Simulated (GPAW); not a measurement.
# YNiC2 (Amm2) in GPAW: settings compared

One crystal, YNiC2, is run at these levels: PBE, LDA, PBEsol; tasks: single point.

All numbers are computed with GPAW 26.7.0; they aren't measurements. Logs are shortened: lines on timing, memory, paths and dates and some standing lists are left out, and cuts for length are marked. The log counts tension as positive stress, the text compression.

## Step 1: The structure

The structure is orthorhombic, space group Amm2 (No. 38). The conventional cell has a = 3.611 Å, b = 4.486 Å, c = 5.982 Å, α = 90.00°, β = 90.00°, γ = 90.00°. Around Y (site symmetry mm2) lie 8 C at 2.64 to 2.67 Å and 6 Ni at 2.95 Å. Around Ni (site symmetry mm2) lie 4 C at 1.93 to 1.98 Å. C (site symmetry m) has 1 C at 1.37 Å as nearest neighbours.

The cell is a database's computed one.

## Step 2: Single point, PBE, collinear spin, ferromagnetic start

File run.py:

```python
from ase.dft.bandgap import bandgap
from ase.io import read, write
from ase.units import Bohr, GPa
from gpaw import GPAW, PW
from gpaw.elf import elf_from_dft_calculation

atoms = read('YNiC2.xyz')
atoms.set_initial_magnetic_moments([0.0, 1.0, 0.0, 0.0])

calc = GPAW(mode=PW(800),
            xc='PBE',
            kpts={'size': (7, 8, 8), 'gamma': True},
            occupations={'name': 'methfessel-paxton', 'order': 0, 'width': 0.012},
            nbands=33,
            convergence={'density': 1e-05, 'energy': 1e-05},
            maxiter=150,
            txt='gpaw.txt')
atoms.calc = calc
energy = atoms.get_potential_energy()
forces = atoms.get_forces()
stress = atoms.get_stress()
calc.write('gs.gpw')
write('result.traj', atoms)
print(f'Energy: {energy:.6f} eV')
print('Forces (eV/A):')
print(forces.round(4))
print('Stress (GPa):', (stress / GPa).round(3))
print('Moments:', calc.get_magnetic_moments().round(3))
print('Fermi level:', round(calc.get_fermi_level(), 4), 'eV')
print(f'Gap: {bandgap(calc)[0]:.4f} eV, direct: {bandgap(calc, direct=True)[0]:.4f} eV')

# fields on the real-space grid
write('density.cube', atoms, data=calc.get_pseudo_density() * Bohr**3)
write('potential.cube', atoms, data=calc.get_electrostatic_potential())
write('spin.cube', atoms, data=(calc.get_pseudo_density(spin=0) - calc.get_pseudo_density(spin=1)) * Bohr**3)
write('elf.cube', atoms, data=elf_from_dft_calculation(calc).data)
```

File YNiC2.xyz:

```xyz
4
Lattice="3.6105177600 0.0000000000 0.0000000000 0.0000000000 2.2427958100 2.9912346600 0.0000000000 -2.2427958100 2.9912346600" Properties=species:S:1:pos:R:3 pbc="T T T"
Y      0.0000000000      0.0000000000      0.0187638355
Ni     1.8052588800      0.0000000000      3.6698386583
C      1.8052588800     -0.6846118959      1.8139787422
C      1.8052588800      0.6846118959      1.8139787422
```

Potentials or basis: GPAW PAW data sets (gpaw-data 1.2.1), pw.

Started as:

```bash
$ OMP_NUM_THREADS=1 python run.py
```

gpaw.txt:

```text
__  _  _
 | _ |_)|_||  |
 |__||  | ||/\| - 26.7.0

Input parameters:
  mode=PW(ecut=800.0),
  convergence={'density': 1e-05, 'energy': 1e-05},
  kpts=MonkhorstPack(size=(7, 8, 8), gamma=True),
  maxiter=150,
  nbands=33,
  occupations=Occupations(name='methfessel-paxton', order=0, width=0.012),
  xc=XC(name='PBE')

Diagonalizing LCAO Hamiltonian
Converting LCAO to pw mode

            Ni

           CC

       Y

Atoms  # Å, Bohr magnetons
|   | symbol |        x |         y |        z |    initial magnetic moments |
|---|--------|----------|-----------|----------|-----------------------------|
| 0 |      Y | 0.000000 |  0.000000 | 0.018764 | ( 0.0000,  0.0000,  0.0000) |
| 1 |     Ni | 1.805259 |  0.000000 | 3.669839 | ( 0.0000,  0.0000,  1.0000) |
| 2 |      C | 1.805259 | -0.684612 | 1.813979 | ( 0.0000,  0.0000,  0.0000) |
| 3 |      C | 1.805259 |  0.684612 | 1.813979 | ( 0.0000,  0.0000,  0.0000) |

Unit cell  # Å
| periodic |        x |         y |        z |  lengths |    angles |
|----------|----------|-----------|----------|----------|-----------|
|      yes | 3.610518 |  0.000000 | 0.000000 | 3.610518 | 73.724343 |
|      yes | 0.000000 |  2.242796 | 2.991235 | 3.738665 | 90.000000 |
|      yes | 0.000000 | -2.242796 | 2.991235 | 3.738665 | 90.000000 |

Number of symmetries: 4
Symmetry operations  # r_c * U_cc + t_c -> r_c
|   | kind |            matrix            |
|---|------|------------------------------|
| 0 |  E   |  1, 0, 0,  0, 1, 0,  0, 0, 1 |
| 1 |  σ   |  1, 0, 0,  0, 0, 1,  0, 1, 0 |
| 2 |  σ   | -1, 0, 0,  0, 1, 0,  0, 0, 1 |
| 3 |  C2  | -1, 0, 0,  0, 0, 1,  0, 1, 0 |

BZ-sampling:
  Number of BZ points: 448
  Number of IBZ points: 84

  Monkhorst-Pack size: [7, 8, 8]
  Monkhorst-Pack shift: [0.0, 0.0625, 0.0625]

K-points  # in reciprocal-cell coordinates
|     |                                coordinates |     weight |
|-----|--------------------------------------------|------------|
|   0 | (  0.00000000,   0.00000000,   0.00000000) | 0.00223214 |
|   1 | (  0.00000000,   0.12500000,  -0.12500000) | 0.00446429 |
|   2 | (  0.00000000,   0.12500000,   0.00000000) | 0.00892857 |
|   3 | (  0.00000000,   0.12500000,   0.12500000) | 0.00446429 |
|   4 | (  0.00000000,   0.25000000,  -0.25000000) | 0.00446429 |
|   5 | (  0.00000000,   0.25000000,  -0.12500000) | 0.00892857 |
|   6 | (  0.00000000,   0.25000000,   0.00000000) | 0.00892857 |
|   7 | (  0.00000000,   0.25000000,   0.12500000) | 0.00892857 |
|   8 | (  0.00000000,   0.25000000,   0.25000000) | 0.00446429 |
|   9 | (  0.00000000,   0.37500000,  -0.37500000) | 0.00446429 |
| ... |                                            |            |
|  83 | (  0.42857143,   0.50000000,   0.50000000) | 0.00446429 |

Plane wave coefficients: 2512
Cutoff: 800.0 eV

Spin-components: 2 (collinear spins)
Bands:           33
Projectors:      22
Spin-degeneracy: 1
Datatype:        complex128

Parallelization:
  kpt:    1
  domain: 1
  band:   1

Density:
  Valence electrons: 35.0
  Components: 2
  Grid points: [24 25 25]
  Charge: 0.0  # |e|

Potential:
  Grid points: [24 25 25]

species:
  Y:
    name:    Yttrium
    Z:       39.0
    valence: 11
    core:    28
    charge:  0.0  # [|e|]
    compensation charges:
      type: gauss
      rc: 0.40  # [Å]
      lmax: 2
    cutoffs:
      filter: 2.39  # [Å]
      core: 1.70  # [Å]
    projectors
    | kind |    occ | energy [eV] | rcut [Å] |
    |------|--------|-------------|----------|
    |   4s |  2.000 |     -47.973 |    1.328 |
    |   5s |  2.000 |      -4.101 |    1.328 |
    |   4p |  6.000 |     -27.921 |    1.318 |
    |   5p |  0.000 |      -1.441 |    1.318 |
    |   4d |  1.000 |      -2.517 |    1.286 |
    |    d |        |      24.695 |    1.286 |

    Using partial waves for Y as LCAO basis

  Ni:
    name:    Nickel
    Z:       28.0
    valence: 16
    core:    12
    charge:  0.0  # [|e|]
    compensation charges:
      type: gauss
      rc: 0.36  # [Å]
      lmax: 2
    cutoffs:
      filter: 2.14  # [Å]
      core: 1.98  # [Å]
[... 11 lines left out ...]

  C:
    name:    Carbon
    Z:       6.0
    valence: 4
    core:    2
    charge:  0.0  # [|e|]
    compensation charges:
      type: gauss
      rc: 0.20  # [Å]
      lmax: 2
    cutoffs:
      filter: 1.14  # [Å]
      core: 1.14  # [Å]
    projectors
    | kind |    occ | energy [eV] | rcut [Å] |
    |------|--------|-------------|----------|
    |   2s |  2.000 |     -13.751 |    0.635 |
    |   2p |  2.000 |      -5.284 |    0.635 |
    |    s |        |      13.461 |    0.635 |
    |    p |        |      21.927 |    0.635 |
    |    d |        |       0.000 |    0.635 |

    Using partial waves for C as LCAO basis

Reference energy: -135514.638611  # eV

eigensolver:
  PPCG
  Converge bands: occupied
  niter=2

density mixing:
  MSR1-Mixer
  Pratt-step length: 0.05
  Maximum mixing coefficient: 0.75
  Old densities: 10
  SVD Regularization: 0.005
  Good broyden scale: 1.0
  Trust region scale: 1.0
  Backstep threshold: 4.0
  History deletion threshold: 6.0
  Fourier metric: weight=20.0, sigma=0.015

occupation numbers:
  Methfessel-Paxton:
    width: 0.0120  # eV
    order: 0

poisson solver:
  ecut: 6400.0  # eV

xc functional:
  name: PBE with 2 nearest neighbor stencil

convergence criteria:
- Maximum integral of absolute [dens]ity change: 1e-05 electrons / valence electron
- Maximum [total energy] change in last 3 cyles: 1e-05 eV / valence electron
- Maximum integral of absolute [eigenst]ate change: 4e-08 eV^2 / valence electron
maximum number of iterations: 150

SCF iterations
|iter     | |      energy | eigst |  dens |  magmom |
|---------|-|-------------|-------|-------|---------|
|iter:   1| |  -33.501726 | +0.33 |       |  +1.0017|
|iter:   2| |  -32.980986 | -1.52 | -0.98 |  +0.9623|
|iter:   3| |  -32.382900 | -1.51 | -1.04 |  +0.5965|
|iter:   4| |  -31.758382 | -1.93 | -1.23 |  +0.4797|
|iter:   5| |  -31.784918 | -2.82 | -1.54 |  +0.3115|
|iter:   6| |  -31.803940 | -3.02 | -1.76 |  +0.0612|
|iter:   7| |  -31.804791 | -4.26 | -2.30 |  +0.0169|
|iter:   8| |  -31.805265 | -5.15 | -2.69 |  +0.0094|
|iter:   9| |  -31.805387 | -5.61 | -3.04 |  +0.0048|
|iter:  10| |  -31.805392c| -6.55 | -3.52 |  +0.0039|
|iter:  11| |  -31.805393c| -7.57c| -4.08 |  +0.0031|
|iter:  12| |  -31.805393c| -8.19c| -4.44 |  +0.0021|
|iter:  13| |  -31.805393c| -7.82c| -4.69 |  +0.0010|
|iter:  14| |  -31.805393c| -7.71c| -4.97 |  +0.0002|
|iter:  15| |  -31.805393c| -8.38c| -5.30c|  +0.0001|

Converged in 15 steps
Energy contributions relative to reference atoms: (reference = -135514.638611)

Energy contributions:
  Kinetic:          25.594093
  Coulomb:         -23.339612
  Zero:             -0.142416
  External:          0.000000
  Xc:              -33.917350
  Entropy:          -0.000216
  Spinorbit:         0.000000
  ----------------------------
  Free energy:     -31.805501
  Extrapolated:    -31.805393

dipole moment: (-13.471648, -0.000000, -25.179357)  # |e|*Ang

Total magnetic moment: (0.000000, 0.000000, 0.000058)

Local magnetic moments
|        x |        y |        z |
|----------|----------|----------|
| 0.000000 | 0.000000 | 0.000006 |  # Y    0
| 0.000000 | 0.000000 | 0.000014 |  # Ni   1
| 0.000000 | 0.000000 | 0.000002 |  # C    2
| 0.000000 | 0.000000 | 0.000002 |  # C    3

Fermi level: 9.625
Eigenvalues  # (at kpt = [0.000, 0.000, 0.000])
| band index |      eig [eV] | occ [0-1] |      eig [eV] | occ [0-1] |
|------------|---------------|-----------|---------------|-----------|
|          0 |       -55.064 |     1.000 |       -55.064 |     1.000 |
|        ... |               |           |               |           |
|          9 |         2.752 |     1.000 |         2.752 |     1.000 |
|         10 |         4.225 |     1.000 |         4.225 |     1.000 |
|         11 |         5.476 |     1.000 |         5.476 |     1.000 |
|         12 |         6.054 |     1.000 |         6.054 |     1.000 |
|         13 |         6.886 |     1.000 |         6.887 |     1.000 |
|         14 |         7.212 |     1.000 |         7.212 |     1.000 |
[... 8 lines left out ...]
|         23 |        14.302 |     0.000 |        14.302 |     0.000 |
|         24 |        15.368 |     0.000 |        15.368 |     0.000 |
|        ... |               |           |               |           |
|         32 |        27.676 |     0.000 |        27.737 |     0.000 |

No gap
No difference between direct/indirect transitions

Forces  # eV/Ang
|        x |        y |        z |
|----------|----------|----------|
|  0.00000 |  0.00000 |  0.01544 |  # Y    0
|  0.00000 | -0.00000 |  0.11249 |  # Ni   1
|  0.00000 | -0.09025 | -0.06386 |  # C    2
| -0.00000 |  0.09025 | -0.06386 |  # C    3

Stress tensor  # eV/Ang^3
|        x |         y |         z |
|----------|-----------|-----------|
| 0.000109 |  0.000000 |  0.000000 |
| 0.000000 | -0.026493 |  0.000000 |
| 0.000000 |  0.000000 | -0.021524 |

# Writing to gs.gpw (mode='')
```

Run time: 5.8 min. Hardware: 1 thread of Arm Neoverse V1, shared host; peak memory 0.46 GiB.

Results:

| Quantity | Value |
| --- | --- |
| Free energy | -31.8055 eV |
| Pressure | 2.6 GPa |
| Largest force | 0.112 eV/Å |
| Band gap on the k mesh | none (metal or under the smearing width) |
| Net moment | 0.00 μB per cell |

Forces in eV/Å, atoms in the order of the input:
```
Y    0.000  0.000  0.015
Ni   0.000  0.000  0.112
C    0.000 -0.090 -0.064
C    0.000  0.090 -0.064
```

Stress tensor (GPa, compression positive):
```
-0.02  0.00  0.00
 0.00  4.24  0.00
 0.00  0.00  3.45
```

Levels at points of the mesh, in eV from the Fermi level:
Spin up:
| k point | band 14 | band 15 | band 16 | band 17 | band 18 | band 19 | band 20 | band 21 |
| --- | --- | --- | --- | --- | --- | --- | --- | --- |
| (0.00, 0.00, 0.00) | -2.74 | -2.41 | -2.11 | -1.27 | 0.41 | 0.41 | 1.79 | 3.48 |
| (0.00, 0.50, 0.00) | -2.98 | -2.68 | -2.11 | -1.62 | 0.15 | 1.23 | 2.46 | 3.47 |
| (0.00, 0.50, 0.50) | -3.50 | -3.25 | -2.31 | -1.22 | 1.35 | 1.68 | 2.77 | 3.67 |
Spin down:
| k point | band 15 | band 16 | band 17 | band 18 | band 19 | band 20 |
| --- | --- | --- | --- | --- | --- | --- |
| (0.00, 0.00, 0.00) | -2.41 | -2.11 | -1.27 | 0.41 | 0.41 | 1.79 |
| (0.00, 0.50, 0.00) | -2.68 | -2.11 | -1.62 | 0.15 | 1.23 | 2.46 |
| (0.00, 0.50, 0.50) | -3.25 | -2.31 | -1.22 | 1.35 | 1.68 | 2.77 |

Caveat: the stock nickel data set gives pressures a few GPa off other programs.

(Continued in part 2 of 2.)
